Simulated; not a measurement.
A plane-wave DFT run (scalar-relativistic PAW potentials unless the input names others): input and command.

```yaml
crystal:
  lattice:
    - [4.2731230149, -0.0006812566, 0.0010635296]
    - [-2.133303756, 7.4909080027, 0.1317916829]
    - [-2.1187335223, -0.3702439887, 20.4736104869]
  atoms:
    - { symbol: Bi, position: [0.1816652448, 0.3573208591, 0.0059306486] }
    - { symbol: Bi, position: [0.8183347552, 0.6426791409, 0.9940693514] }
    - { symbol: Bi, position: [0.6761967145, 0.8569704478, 0.4952309534] }
    - { symbol: Bi, position: [0.0697535665, 0.2794557947, 0.8583131153] }
    - { symbol: Bi, position: [0.9302464335, 0.7205442053, 0.1416868847] }
    - { symbol: Bi, position: [0.3238032855, 0.1430295522, 0.5047690466] }
    - { symbol: Bi, position: [0.7160548837, 0.789845886, 0.6436483655] }
    - { symbol: Bi, position: [0.2839451163, 0.210154114, 0.3563516345] }
    - { symbol: Br, position: [0.3250332138, 0.4710638998, 0.1808257954] }
    - { symbol: Br, position: [0.0729105342, 0.5305104704, 0.6161950487] }
    - { symbol: Br, position: [0.5424148808, -0.0234487472, 0.1098609236] }
    - { symbol: Br, position: [0.4575851192, 1.0234487472, 0.8901390764] }
    - { symbol: Br, position: [0.9270894658, 0.4694895296, 0.3838049513] }
    - { symbol: Br, position: [0.3602387506, 0.0422526358, 0.6803333733] }
    - { symbol: Br, position: [0.6397612494, 0.9577473642, 0.3196666267] }
    - { symbol: Br, position: [0.6749667862, 0.5289361002, 0.8191742046] }
basis:
  ecutwfc: 420
kpoints:
  mp_grid: { grid: [8, 4, 2] }
hamiltonian:
  xc: pbe
  pseudopotentials: { kind: nc }
scf:
  occupations: { method: gaussian, width: 0.02 }
  max_iter: 75
output:
  forces: true
  eigenvalues: true
  stress: true
magnetization:
  spin_polarized: true
  spin_orbit: true
```

```bash
dft run input.yaml --threads 4 --pin off --max-ram 10240MiB --backend cpu --events-out ev --progress --plain --runs-dir out
```

Question: What is wrong with this input?

Answer: The program refuses it, because of spin-orbit coupling on scalar files and without noncollinear: true (magnetization: not typed → {"spin_polarized": true, "spin_orbit": true}; hamiltonian.pseudopotentials: not typed → {"kind": "nc"}). Without those keys it is accepted.

Abridged log:
```
Error: 2 input errors — fix all and re-run
  1. inconsistent input (magnetization.spin_orbit, magnetization.noncollinear): true requires noncollinear: true — spin–orbit coupling acts on 2-spinor wavefunctions; set both flags
  2. inconsistent input (magnetization.spin_orbit, hamiltonian.pseudopotentials.kind): true requires a fully-relativistic hamiltonian.pseudopotentials.kind (nc_fr or paw_fr), or kind: all_electron without datasets and paw, which then solves Dirac's equation on LAPW. paw_fr resolves this project's PAW files (source: dft) by j as it reads them
```